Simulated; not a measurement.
**SnSeS under changes of volume**

One of the cells (25.975 Å³/atom); the others are scaled copies at fixed shape and fractional positions:

```
CELL_PARAMETERS angstrom
3.76020 0.00000 0.00000
-1.88010 3.25643 0.00000
0.00000 0.00000 6.36403
ATOMIC_POSITIONS crystal
Sn 0.33333 0.66667 0.00765
Se 0.00000 0.00000 0.75771
S 0.66667 0.33333 0.23464
```

The cell comes from a database or a generator and needn't be the stable form of this composition.

- Program: an electronic-structure code
- Functional: LDA
- Potentials or basis: all-electron LAPW, scalar-relativistic
- Cutoff: 237 eV (chosen from the basis error)
- Basis error allowed: 0.002 eV/atom
- k mesh: 8 × 8 × 4
- Occupations: fermi-dirac, width 0.05 eV
- Spin: no spin polarisation

```tsv
volume (Å³/atom)	energy over the lowest point (meV/atom)	pressure (GPa)	gap on the mesh (eV)	largest force (eV/Å)
24.417	4.19	2.1	0.95	0.556
24.936	0.00	0.5	0.92	0.324
25.456	0.88	-1.0	0.88	0.124
25.975	6.26	-2.3	0.85	0.083
26.495	15.67	-3.5	0.81	0.262
27.015	28.62	-4.5	0.78	0.427
27.534	?	?	?	?
```

Problem. What does the run at 27.534 Å³/atom give?

Solution. Energy over the lowest point 44.72 meV/atom; pressure -5.4 GPa; gap on the mesh 0.75 eV; largest force 0.577 eV/Å.

Worked out: A Birch-Murnaghan fit of order 3 (a polynomial in V^(-2/3)) to the other rows has its minimum at 25.10 Å³/atom with B0 = V·E''(V) = 73 GPa and B' = 4.8 at fixed shape and positions, which overstates the stiffness. It gives 44.70 meV/atom at 27.534 Å³/atom, against the run's 44.72, and -dE/dV = -5.4 GPa, against -5.4. A straight line through the other rows of the gap, of slope -1.71 eV per unit of ln V, extrapolates to 0.75 eV, against the run's 0.75.

Energies are extrapolated to zero smearing.

Caveats: spin-orbit coupling is left out, which moves the levels of the heavy elements.

A mesh can miss the band edges.

Cost: 7 timed runs behind this (LDA single point; inputs of 3 atoms) needed 17 to 19 s of wall time each (median 17 s), on 2 threads of Arm Neoverse V2. Launch command: `dft run input.yaml --threads 2 --pin off --max-ram 6144MiB --backend cpu --events-out ev --progress --plain --runs-dir out`. The hosts were shared with other jobs. The program was a development build.
